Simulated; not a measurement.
## IrO2: what a change does to the field gradients

Base: a structure deposited in the COD whose atoms were relaxed with PBE, the cell held.

```
CELL_PARAMETERS angstrom
4.49900 0.00000 0.00000
0.00000 4.49900 0.00000
0.00000 0.00000 3.14600
ATOMIC_POSITIONS crystal
Ir 0.00000 0.00000 0.00000
Ir 0.50000 0.50000 0.50000
O 0.30792 0.30792 0.00000
O 0.19208 0.80792 0.50000
O 0.69208 0.69208 0.00000
O 0.80792 0.19208 0.50000
```

Atoms are numbered from 1 in the order listed; like atoms form one site, named after its first atom.

The numbers come from a DFT calculation (PBE, plane waves and PAW, scalar-relativistic, collinear spin, 420 eV cutoff, Γ-centred 10×10×15 k-points, Fermi–Dirac smearing 0.05 eV). Start moments as typed (μB): 1 on each Ir, none on the rest.

Gradients in 10²¹ V/m²:

| site | atoms | V_zz base | η base | V_zz variant | η variant |
| --- | --- | --- | --- | --- | --- |
| Ir | 1, 2 | -12.90 | 0.54 | -15.02 | 0.32 |
| O | 3, 4, 5, 6 | -9.68 | 0.20 | -9.46 | 0.28 |

**Question.** Which change was made?
A. z stretched by 3 %, ions relaxed
B. z compressed by 2 %, ions relaxed
C. volume scaled by 1.06, ions relaxed
D. volume scaled by 0.98, ions relaxed

**Answer.** B. The largest change of V_zz is on Ir, from -12.90 to -15.02. In per cent, |V_zz| changes by +16 on Ir, -2 on O (all sites that start above 2). Where |V_zz| stays above 0.1, η moves most on Ir, from 0.54 to 0.32.

With no gap above 0.1 eV, as in a metal, the gradients can converge slowly in k. Spin–orbit coupling is left out, which by the program's warning shifts gradients at and beside heavy atoms such as Ir by some per cent, and by up to a factor of two. Semilocal functionals can leave a metal where correlation in the d or f shell opens a gap in the real compound, and that would change the values at and beside Ir. The start moments die out, and the run ends without spin.
For the base: At this cell the PBE pressure is 7 GPa, so with PBE the cell would grow if it were relaxed.
For the variant: At this changed cell the PBE pressure is 15 GPa.

Cost: 5 timed runs behind this (inputs of 6 atoms) took 40 to 58 s of wall time each (median 55 s), on one thread of Intel Xeon 6975P-C (Granite Rapids). Launch command: `dft run input.yaml --threads 1 --pin off --max-ram 3072MiB --backend cpu --events-out ev --progress --plain --runs-dir out`. The hosts were shared, so the times are rough. The program was a development build.
